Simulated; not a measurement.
**Charge transition levels of the N interstitial in WSe2, term by term**

The calculation used DFT PBE+D3(BJ), scalar-relativistic, plane waves, PAW. (420 eV cutoff, 2×2×2 k-mesh, Gaussian smearing of 0.01 eV, collinear spin in charge 0, -2 alone)

Host crystal, relaxed:

```
W Se
1.0
     3.27904    0.00000    0.00000
    -1.63952    2.83973    0.00000
     0.00000    0.00000   12.79282
W Se
2 4
Direct
  0.66667 0.33333 0.25002
  0.33333 0.66667 0.74998
  0.33333 0.66667 0.38168
  0.66667 0.33333 0.88164
  0.33333 0.66667 0.11836
  0.66667 0.33333 0.61832
```

The N interstitial was set at (0.000, 0.000, 0.000) of the host cell, in a supercell of 42 sites (834 Å³), relaxed at fixed cell in each charge q. The host's Kohn–Sham gap is 0.87 eV and its static dielectric constant 13.2 (mean). For each charge: the supercell's free energy over the neutral one with q electrons exchanged at the valence band top, F(q) − F(0) + qE_v; the image-charge term; and the term that aligns the potential far from the defect with the host's.

Spin-orbit coupling is left out, which matters for the bands and energies of heavy elements.

```tsv
q	F(q) − F(0) + qE_v (eV)	image charge (eV)	alignment (eV)
0	0.000	0.000	0.000
-1	0.953	0.127	-0.233
-2	1.535	0.509	-0.685
```

Problem. Add the terms and find the levels between neighbouring charges, ε(q/q′) = [A(q′) − A(q)]/(q − q′), with and without the two corrections.

Solution. A(q): 0.000 eV for 0, 0.847 eV for -1, 1.359 eV for -2.
| level | corrected (eV over E_v) | uncorrected (eV) |
| --- | --- | --- |
| (0/-1) | 0.85 | 0.95 |
| (-1/-2) | 0.51 | 0.58 |

As a check, a point charge in a simple cubic cell of this volume has q²αe²/(2εL) = 0.164 q² eV (e² = 14.40 eV Å, α = 2.837, L = 9.41 Å); the shape of the real cell and the anisotropy of ε can change it somewhat. The term grows as q², so it pushes donor levels down and acceptor levels up.

Problem. Which of these charges is lowest with the Fermi level at the valence band top, at mid-gap and at the conduction band bottom?

Solution. The line A(q) + qE_F that lies lowest gives the charge: 0 at E_F = 0.00 eV, 0 at E_F = 0.44 eV, -2 at E_F = 0.87 eV. The level (0/-1) lies above (-1/-2), so charge -1 is never the lowest: a negative-U pattern, with a direct (0/-2) level at 0.68 eV. In charge -1, -2 the cell has partly filled levels, from a carrier spread over the host's bands, a defect level that the small cell broadens into a band, or a degenerate defect level that the symmetric start can't split, so the levels beside it are doubtful. Charges beyond those computed could lie lower near the band edges.

Problem. The neutral defect forms at 5.44 eV with atoms taken from and returned to the elements. What are the formation energies at those three Fermi levels, and what share of sites would hold the defect at 1200 K with E_F at mid-gap, if the host still stood at that temperature?

Solution. E_f = E_f(0) + A(q) + qE_F = 5.44, 5.44, 5.05 eV. In the dilute limit the share is exp(−E_f/k_BT) = exp(−5.437/0.1034) = 1.5×10⁻²³, leaving out degeneracy and vibrational entropy. This is the N-rich limit; a poorer supply of N, or a competing compound of it, raises E_f. The small cell and the narrow Kohn–Sham gap leave errors of tenths of an eV or more, which change the share by orders of magnitude.

Wall times, where recorded: PBE+D3(BJ) single point (42 atoms), 11 s on 4 threads of Intel Xeon 6975P-C (Granite Rapids); PBE+D3(BJ) relaxation (3 runs, 43 atoms), 5.1 to 11 min each on 4 threads of Arm Neoverse V1. Launch command: `dft run input.yaml --threads 4 --pin off --max-ram 10240MiB --backend cpu --events-out ev --progress --plain --runs-dir out`. The times give a sense of scale, and aren't a controlled comparison. The machines were shared with other jobs. The program was a development build.
